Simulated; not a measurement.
# BeCo: the cost of one run

Method: DFT, PBE, PAW with the program's default frozen-core files, scalar-relativistic.

## Step 1: The system as given

The structure is cubic, space group Pm-3m (No. 221). The conventional cell has a = 2.606 Å, b = 2.606 Å, c = 2.606 Å, α = 90.00°, β = 90.00°, γ = 90.00°. Around Be (site symmetry m-3m) lie 8 Co at 2.26 Å. Co (site symmetry m-3m) has 8 Be at 2.26 Å as nearest neighbours.

Structure file:

```
CELL_PARAMETERS angstrom
2.60600 0.00000 0.00000
0.00000 2.60600 0.00000
0.00000 0.00000 2.60600
ATOMIC_POSITIONS crystal
Be 0.00000 0.00000 0.00000
Co 0.50000 0.50000 0.50000
```

Atoms are numbered in the order of the input: Be1, Co2.

## Step 2: Free moments from the typed start, PAW

Input file input.yaml:

```yaml
crystal:
  lattice:
    - [2.606, 0.0, 0.0]
    - [0.0, 2.606, 0.0]
    - [0.0, 0.0, 2.606]
  atoms:
    - { symbol: Be, position: [0.0, 0.0, 0.0] }
    - { symbol: Co, position: [0.5, 0.5, 0.5], spin: 2.0 }
magnetization:
  spin_polarized: true
kpoints:
  mp_grid: { grid: [13, 13, 13] }
scf:
  occupations: { method: fermi_dirac, width: 0.05 }
hamiltonian:
  xc: pbe
  pseudopotentials: { kind: paw }
output:
  forces: true
  stress: true
  eigenvalues: true
  populations: true
```

Command:

```
$ dft run input.yaml --threads 1 --pin off --max-ram 3072MiB --backend cpu --events-out ev --progress --plain --runs-dir out
```

Q: Estimate wall time and peak memory on 1 thread of Arm Neoverse V1, shared host.

About 5.5 s, with a peak of 0.31 GiB.
